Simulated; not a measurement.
**In2Au: the effect of functional**

In2Au:

```
Au In
1.0
     0.00000    3.31476    3.31476
     3.31476    0.00000    3.31476
     3.31476    3.31476    0.00000
Au In
1 2
Cartesian
  0.0000 0.0000 0.0000
  4.9721 4.9721 4.9721
  1.6574 1.6574 1.6574
```

The cell isn't the ideal one: volume scaled by 1.06.

Alike in all runs:

| Quantity | Value |
| --- | --- |
| Program | unnamed code |
| Task | single point |
| Potentials or basis | all-electron LAPW, scalar-relativistic |
| Cutoff | 229 eV (chosen from the basis error) |
| Basis error allowed | 0.002 eV/atom |
| k mesh | 7 × 7 × 7 |
| Occupations | fermi-dirac, width 0.05 eV |
| Spin | no spin polarisation |

```tsv
functional	pressure (GPa)
LDA	-4.2
PBEsol	?
r2SCAN	-1.2
```

Problem. What does the run with functional PBEsol give?

Solution. Pressure -2.0 GPa.

Timing: 3 timed runs behind this (inputs of 3 atoms) took 7.2 to 9.8 s of wall time each, on 2 threads of Arm Neoverse V2. The hosts were shared with other jobs. The program was a development build.
